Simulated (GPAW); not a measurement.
# MgZnO2 (P3m1) in GPAW: convergence with k mesh

Aim: find how far k mesh must go before the results for MgZnO2 settle, at PBE. This setting moves, with any that are tied to it; all else stays.

All numbers are computed with GPAW 26.7.0; they aren't measurements. Logs are shortened: lines on timing, memory, paths and dates and some standing lists are left out, and cuts for length are marked. The log counts tension as positive stress, the text compression.

## 1. The structure

The structure is trigonal, space group P3m1 (No. 156). Conventional cell: a = 3.306 Å, b = 3.306 Å, c = 5.209 Å, α = 90.00°, β = 90.00°, γ = 120.00°. Zn (site symmetry 3m) is surrounded by 4 O at 2.01 Å. Around Mg (site symmetry 3m) lie 4 O at 1.99 to 2.01 Å. Around O (site symmetry 3m) lie 3 Mg at 1.99 Å and 1 Zn at 2.01 Å. O (site symmetry 3m) is surrounded by 3 Zn at 2.01 Å and 1 Mg at 2.01 Å.

The cell comes from a database or a generator and needn't be the stable form of this composition.

## 2. With k mesh 2 × 2 × 1

Input file run.py:

```python
from ase.dft.bandgap import bandgap
from ase.io import read, write
from ase.units import GPa
from gpaw import GPAW, PW

atoms = read('MgZnO2.xyz')

calc = GPAW(mode=PW(800),
            xc='PBE',
            kpts={'size': (2, 2, 1), 'gamma': True},
            occupations={'name': 'fermi-dirac', 'width': 0.05},
            nbands=30,
            convergence={'density': 1e-05, 'energy': 1e-05},
            maxiter=100,
            txt='gpaw.txt')
atoms.calc = calc
energy = atoms.get_potential_energy()
forces = atoms.get_forces()
stress = atoms.get_stress()
calc.write('gs.gpw')
write('result.traj', atoms)
print(f'Energy: {energy:.6f} eV')
print('Forces (eV/A):')
print(forces.round(4))
print('Stress (GPa):', (stress / GPa).round(3))
print('Fermi level:', round(calc.get_fermi_level(), 4), 'eV')
print(f'Gap: {bandgap(calc)[0]:.4f} eV, direct: {bandgap(calc, direct=True)[0]:.4f} eV')
```

Input file MgZnO2.xyz:

```xyz
4
Lattice="3.3057012125 0.0000000000 0.0000000000 -1.6528506062 2.8628212273 0.0000000000 0.0000000000 0.0000000000 5.2091000000" Properties=species:S:1:pos:R:3 pbc="T T T"
Zn     1.6528506064      0.9542737423      0.0165857744
Mg    -0.0000000001      1.9085474850      2.5875683340
O      1.6528506064      0.9542737423      2.0281318304
O     -0.0000000001      1.9085474850      4.5982392612
```

Potentials or basis: GPAW PAW data sets (gpaw-data 1.2.1), pw.

Command:

```sh
$ OMP_NUM_THREADS=1 python run.py
```

gpaw.txt:

```text
__  _  _
 | _ |_)|_||  |
 |__||  | ||/\| - 26.7.0

Input parameters:
  mode=PW(ecut=800.0),
  convergence={'density': 1e-05, 'energy': 1e-05},
  kpts=MonkhorstPack(size=(2, 2, 1), gamma=True),
  maxiter=100,
  nbands=30,
  occupations=Occupations(name='fermi-dirac', width=0.05),
  xc=XC(name='PBE')

Diagonalizing LCAO Hamiltonian
Converting LCAO to pw mode

        O

        Mg

           O

           Zn

Atoms  # Å, Bohr magnetons
|   | symbol |         x |        y |        z |    initial magnetic moments |
|---|--------|-----------|----------|----------|-----------------------------|
| 0 |     Zn |  1.652851 | 0.954274 | 0.016586 | ( 0.0000,  0.0000,  0.0000) |
| 1 |     Mg | -0.000000 | 1.908547 | 2.587568 | ( 0.0000,  0.0000,  0.0000) |
| 2 |      O |  1.652851 | 0.954274 | 2.028132 | ( 0.0000,  0.0000,  0.0000) |
| 3 |      O | -0.000000 | 1.908547 | 4.598239 | ( 0.0000,  0.0000,  0.0000) |

Unit cell  # Å
| periodic |         x |        y |        z |  lengths |     angles |
|----------|-----------|----------|----------|----------|------------|
|      yes |  3.305701 | 0.000000 | 0.000000 | 3.305701 |  90.000000 |
|      yes | -1.652851 | 2.862821 | 0.000000 | 3.305701 |  90.000000 |
|      yes |  0.000000 | 0.000000 | 5.209100 | 5.209100 | 120.000000 |

Number of symmetries: 6
Symmetry operations  # r_c * U_cc + t_c -> r_c
|   | kind |            matrix            |
|---|------|------------------------------|
| 0 |  σ   |  1, 1, 0,  0,-1, 0,  0, 0, 1 |
| 1 |  E   |  1, 0, 0,  0, 1, 0,  0, 0, 1 |
| 2 |  C3  |  0, 1, 0, -1,-1, 0,  0, 0, 1 |
| 3 |  σ   |  0,-1, 0, -1, 0, 0,  0, 0, 1 |
| 4 |  σ   | -1, 0, 0,  1, 1, 0,  0, 0, 1 |
| 5 |  C3  | -1,-1, 0,  1, 0, 0,  0, 0, 1 |

BZ-sampling:
  Number of BZ points: 4
  Number of IBZ points: 2

  Monkhorst-Pack size: [2, 2, 1]
  Monkhorst-Pack shift: [0.25, 0.25, 0.0]

K-points  # in reciprocal-cell coordinates
[... 110 lines left out ...]
  MSR1-Mixer
  Pratt-step length: 0.05
  Maximum mixing coefficient: 0.75
  Old densities: 10
  SVD Regularization: 0.005
  Good broyden scale: 1.0
  Trust region scale: 1.0
  Backstep threshold: 4.0
  History deletion threshold: 6.0
  Fourier metric: weight=20.0, sigma=0.015

occupation numbers:
  Fermi-Dirac:
    width: 0.0500  # eV

poisson solver:
  ecut: 6400.0  # eV

xc functional:
  name: PBE with 2 nearest neighbor stencil

convergence criteria:
- Maximum integral of absolute [dens]ity change: 1e-05 electrons / valence electron
- Maximum [total energy] change in last 3 cyles: 1e-05 eV / valence electron
- Maximum integral of absolute [eigenst]ate change: 4e-08 eV^2 / valence electron
maximum number of iterations: 100

SCF iterations
|iter     | |      energy | eigst |  dens |
|---------|-|-------------|-------|-------|
|iter:   1| |  -24.770029 | +0.31 |       |
|iter:   2| |  -23.674346 | -1.54 | -0.93 |
|iter:   3| |  -20.868500 | -0.71 | -0.99 |
|iter:   4| |  -20.870124 | -2.86 | -1.51 |
|iter:   5| |  -20.884305 | -2.52 | -1.77 |
|iter:   6| |  -20.884440 | -4.29 | -2.77 |
|iter:   7| |  -20.884592c| -4.81 | -3.04 |
|iter:   8| |  -20.884625c| -5.59 | -3.42 |
|iter:   9| |  -20.884628c| -6.28 | -3.90 |
|iter:  10| |  -20.884628c| -7.14 | -4.41 |
|iter:  11| |  -20.884628c| -7.98c| -5.20c|

Converged in 11 steps
Energy contributions relative to reference atoms: (reference = -58392.676144)

Energy contributions:
  Kinetic:          27.754880
  Coulomb:         -23.990057
  Zero:              0.406967
  External:          0.000000
  Xc:              -25.056419
  Entropy:          -0.000000
  Spinorbit:         0.000000
  ----------------------------
  Free energy:     -20.884628
  Extrapolated:    -20.884628

dipole moment: (0.039182, -0.022621, -7.925025)  # |e|*Ang

Fermi level: 4.016
Eigenvalues  # (at kpt = [0.000, 0.000, 0.000])
| band index |      eig [eV] | occ [0-2] |
|------------|---------------|-----------|
|          0 |       -69.737 |     2.000 |
|        ... |               |           |
|          9 |        -1.165 |     2.000 |
|         10 |        -1.165 |     2.000 |
|         11 |        -1.115 |     2.000 |
|         12 |         1.898 |     2.000 |
|         13 |         1.898 |     2.000 |
|         14 |         2.965 |     2.000 |
[... 8 lines left out ...]
|         23 |        17.944 |     0.000 |
|         24 |        18.399 |     0.000 |
|        ... |               |           |
|         29 |        22.217 |     0.000 |

Gap: 1.622 eV
Transition (v -> c):
  (s=0, k=0, n=16, [0.00, 0.00, 0.00]) -> (s=0, k=0, n=17, [0.00, 0.00, 0.00])
No difference between direct/indirect transitions

Forces  # eV/Ang
|        x |        y |        z |
|----------|----------|----------|
|  0.00000 |  0.00000 | -0.06932 |  # Zn   0
|  0.00000 |  0.00000 |  0.08853 |  # Mg   1
| -0.00000 |  0.00000 |  0.02635 |  # O    2
|  0.00000 | -0.00000 | -0.04491 |  # O    3

Stress tensor  # eV/Ang^3
|         x |         y |        z |
|-----------|-----------|----------|
| -0.009663 |  0.000000 | 0.000000 |
|  0.000000 | -0.009663 | 0.000000 |
|  0.000000 |  0.000000 | 0.036429 |

# Writing to gs.gpw (mode='')
```

It took 5 s on 1 thread of Intel Xeon 6975P-C (Granite Rapids), shared host; peak memory 0.18 GiB.

Results:

```
Free energy            : -20.8846 eV
Pressure               : -0.9 GPa
Largest force          : 0.089 eV/Å
Band gap on the k mesh : 1.62 eV, direct
```

## 3. With k mesh 3 × 3 × 2

Edit run.py of step 2 so:

```diff
@@ -9,3 +9,3 @@
             xc='PBE',
-            kpts={'size': (2, 2, 1), 'gamma': True},
+            kpts={'size': (3, 3, 2), 'gamma': True},
             occupations={'name': 'fermi-dirac', 'width': 0.05},
```

MgZnO2.xyz is that of step 2.

Potentials or basis: GPAW PAW data sets (gpaw-data 1.2.1), pw.

Command:

```sh
$ OMP_NUM_THREADS=1 python run.py
```

It took 7.9 s on 1 thread of Intel Xeon 6975P-C (Granite Rapids), shared host; peak memory 0.18 GiB.

What came out:

| Item | Value |
| --- | --- |
| Free energy | -21.2788 eV |
| Pressure | -0.5 GPa |
| Largest force | 0.045 eV/Å |
| Band gap on the k mesh | 1.69 eV, direct |

## 4. With k mesh 4 × 4 × 2

Edit run.py of step 3 so:

```diff
@@ -9,3 +9,3 @@
             xc='PBE',
-            kpts={'size': (3, 3, 2), 'gamma': True},
+            kpts={'size': (4, 4, 2), 'gamma': True},
             occupations={'name': 'fermi-dirac', 'width': 0.05},
```

MgZnO2.xyz is that of step 3.

Command:

```sh
$ OMP_NUM_THREADS=1 python run.py
```

Wall time 10 s (1 thread of Intel Xeon 6975P-C (Granite Rapids), shared host); peak memory 0.19 GiB.

What came out:

* Free energy: -21.3394 eV
* Pressure: -0.6 GPa
* Largest force: 0.039 eV/Å
* Band gap on the k mesh: 1.71 eV, direct

## 5. With k mesh 5 × 5 × 3

Edit run.py of step 4 so:

```diff
@@ -9,3 +9,3 @@
             xc='PBE',
-            kpts={'size': (4, 4, 2), 'gamma': True},
+            kpts={'size': (5, 5, 3), 'gamma': True},
             occupations={'name': 'fermi-dirac', 'width': 0.05},
```

MgZnO2.xyz is that of step 4.

Command:

```sh
$ OMP_NUM_THREADS=1 python run.py
```

Wall time 14 s (1 thread of Intel Xeon 6975P-C (Granite Rapids), shared host); peak memory 0.19 GiB.

The run converged. Its results:

```
Free energy            : -21.3531 eV
Pressure               : -0.6 GPa
Largest force          : 0.034 eV/Å
Band gap on the k mesh : 1.72 eV, direct
```

## 6. With k mesh 6 × 6 × 3

Edit run.py of step 5 so:

```diff
@@ -9,3 +9,3 @@
             xc='PBE',
-            kpts={'size': (5, 5, 3), 'gamma': True},
+            kpts={'size': (6, 6, 3), 'gamma': True},
             occupations={'name': 'fermi-dirac', 'width': 0.05},
```

MgZnO2.xyz is that of step 5.

Potentials or basis: GPAW PAW data sets (gpaw-data 1.2.1), pw.

Command:

```sh
$ OMP_NUM_THREADS=1 python run.py
```

Wall time 19 s (1 thread of Intel Xeon 6975P-C (Granite Rapids), shared host); peak memory 0.2 GiB.

The run converged. Its results:

- Free energy: -21.3552 eV
- Pressure: -0.6 GPa
- Largest force: 0.033 eV/Å
- Band gap on the k mesh: 1.72 eV, direct

## 7. With k mesh 7 × 7 × 4

Edit run.py of step 6 so:

```diff
@@ -9,3 +9,3 @@
             xc='PBE',
-            kpts={'size': (6, 6, 3), 'gamma': True},
+            kpts={'size': (7, 7, 4), 'gamma': True},
             occupations={'name': 'fermi-dirac', 'width': 0.05},
```

MgZnO2.xyz is that of step 6.

Command:

```sh
$ OMP_NUM_THREADS=1 python run.py
```

Run time: 28 s. Hardware: 1 thread of Intel Xeon 6975P-C (Granite Rapids), shared host; peak memory 0.21 GiB.

It converged, with:

| Quantity | Value |
| --- | --- |
| Free energy | -21.3562 eV |
| Pressure | -0.6 GPa |
| Largest force | 0.033 eV/Å |
| Band gap on the k mesh | 1.72 eV, direct |

## 8. With k mesh 8 × 8 × 5

Edit run.py of step 7 so:

```diff
@@ -9,3 +9,3 @@
             xc='PBE',
-            kpts={'size': (7, 7, 4), 'gamma': True},
+            kpts={'size': (8, 8, 5), 'gamma': True},
             occupations={'name': 'fermi-dirac', 'width': 0.05},
```

MgZnO2.xyz is that of step 7.

Command:

```sh
$ OMP_NUM_THREADS=1 python run.py
```

It took 39 s on 1 thread of Intel Xeon 6975P-C (Granite Rapids), shared host; peak memory 0.23 GiB.

It converged, with:

```
Free energy            : -21.3564 eV
Pressure               : -0.6 GPa
Largest force          : 0.033 eV/Å
Band gap on the k mesh : 1.72 eV, direct
```

## 9. With k mesh 10 × 10 × 6

Edit run.py of step 8 so:

```diff
@@ -9,3 +9,3 @@
             xc='PBE',
-            kpts={'size': (8, 8, 5), 'gamma': True},
+            kpts={'size': (10, 10, 6), 'gamma': True},
             occupations={'name': 'fermi-dirac', 'width': 0.05},
```

MgZnO2.xyz is that of step 8.

Potentials or basis: GPAW PAW data sets (gpaw-data 1.2.1), pw.

Command:

```sh
$ OMP_NUM_THREADS=1 python run.py
```

Run time: 71 s. Hardware: 1 thread of Intel Xeon 6975P-C (Granite Rapids), shared host; peak memory 0.29 GiB.

It converged, with:

```
Free energy            : -21.3565 eV
Pressure               : -0.6 GPa
Largest force          : 0.033 eV/Å
Band gap on the k mesh : 1.72 eV, direct
```

## 10. With k mesh 12 × 12 × 7

Edit run.py of step 9 so:

```diff
@@ -9,3 +9,3 @@
             xc='PBE',
-            kpts={'size': (10, 10, 6), 'gamma': True},
+            kpts={'size': (12, 12, 7), 'gamma': True},
             occupations={'name': 'fermi-dirac', 'width': 0.05},
```

MgZnO2.xyz is that of step 9.

Command:

```sh
$ OMP_NUM_THREADS=1 python run.py
```

It took 1.8 min on 1 thread of Intel Xeon 6975P-C (Granite Rapids), shared host; peak memory 0.38 GiB.

It converged, with:

```
Free energy            : -21.3566 eV
Pressure               : -0.6 GPa
Largest force          : 0.033 eV/Å
Band gap on the k mesh : 1.72 eV, direct
```

## 11. The series at a glance

```
     k mesh  energy less the tightest run, at zero smearing (meV/atom)  pressure (GPa)  largest force (eV/Å)  gap on the mesh (eV)  SCF cycles  CPU time (s)  peak memory (GiB)
  2 × 2 × 1                                                     117.98           -0.91                 0.089                 1.622          11             5               0.18
  3 × 3 × 2                                                      19.44           -0.45                 0.045                 1.689          11           7.9               0.18
  4 × 4 × 2                                                       4.28           -0.58                 0.039                 1.712          11            10               0.19
  5 × 5 × 3                                                       0.87           -0.59                 0.034                 1.719          11            14               0.19
  6 × 6 × 3                                                       0.34           -0.59                 0.033                 1.721          11            19                0.2
  7 × 7 × 4                                                       0.09           -0.58                 0.033                 1.722          11            28               0.21
  8 × 8 × 5                                                       0.03           -0.58                 0.033                 1.722          11            39               0.23
10 × 10 × 6                                                       0.01           -0.58                 0.033                 1.722          11            71               0.29
12 × 12 × 7                                                       0.00           -0.58                 0.033                 1.722          11           110               0.38
```

Against the tightest run, the energy stays within 1 meV/atom from 5 × 5 × 3 on; the pressure stays within 0.1 GPa from 4 × 4 × 2 on; the largest force stays within 0.005 eV/Å from 5 × 5 × 3 on; the gap on the mesh stays within 0.01 eV from 5 × 5 × 3 on. Meshes of other sizes hit other points, so gaps and Fermi surfaces needn't settle smoothly. The tightest run that finished is the yardstick and may itself not be fully converged.

Caveats: an odd mesh through Γ misses points on the zone boundary, where band edges often lie.
